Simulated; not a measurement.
Crystal: TlNi2S2.

```
Tl Ni S
1.0
    -1.89600    1.89600    6.38500
     1.89600   -1.89600    6.38500
     1.89600    1.89600   -6.38500
Tl Ni S
1 2 2
Direct
  0.00000 0.00000 0.00000
  0.25000 0.75000 0.50000
  0.75000 0.25000 0.50000
  0.64000 0.64000 0.00000
  0.36000 0.36000 0.00000
```

- Program: an electronic-structure code
- Task: relaxation of cell and atoms
- Functional: PBEsol
- Potentials or basis: built-in PAW
- Cutoff: 420 eV (not typed: the program's choice for these potentials)
- k mesh: 10 × 10 × 10
- Occupations: fermi-dirac, width 0.05 eV
- Spin: collinear spin, ferromagnetic start
- Starting moments: [0.0, 1.0, 1.0, 0.0, 0.0] μB

At the start: volume 18.36 Å³/atom.

How do energy, volume and symmetry change on relaxing?

It ends after 7 steps and the volume is 17.34 Å³/atom (-5.5 %); space group I4/mmm (No. 139, to 0.05 Å); moment 0.00 μB per cell.

The path:
```
step  energy change (eV)  largest force (eV/Å)  volume (Å³)
   1              0.0000                1.8443        91.81
   2             -0.3620                1.2444        89.20
   3             -0.4579                0.9182        84.94
   4             -0.5384                0.0238        86.62
   5             -0.5393                0.0184        86.70
   6             -0.5400                0.0025        86.72
   7             -0.5389                0.0023        86.72
```

Final structure:
```xyz
5
Lattice="-1.8575 1.8575 6.2832 1.8575 -1.8575 6.2832 1.8575 1.8575 -6.2832" Properties=species:S:1:pos:R:3 pbc="T T T"
Tl    0.0000    0.0000    0.0000
Ni    1.8575    0.0000    3.1416
Ni    0.0000    1.8575    3.1416
S     0.0000    0.0000    8.2144
S     0.0000    0.0000    4.3520
```

Caveat: the plane-wave basis is chosen anew once the cell has moved, so the energies of steps on either side of that aren't comparable; the PAW data sets come from PBE, with cores solved anew for the run's functional, which leaves a small shift of forces and pressure; the starting moments weren't kept.

The PBEsol cell relaxation behind this (5 atoms in its input) needed 1.8 min of wall time on 2 threads of Intel Xeon Platinum 8375C (Ice Lake), with a peak memory of 0.83 GiB. Launch command: `dft run input.yaml --threads 2 --pin off --max-ram 5632MiB --backend cpu --events-out ev --progress --plain --runs-dir out`. The host was shared, and the program was a development build.
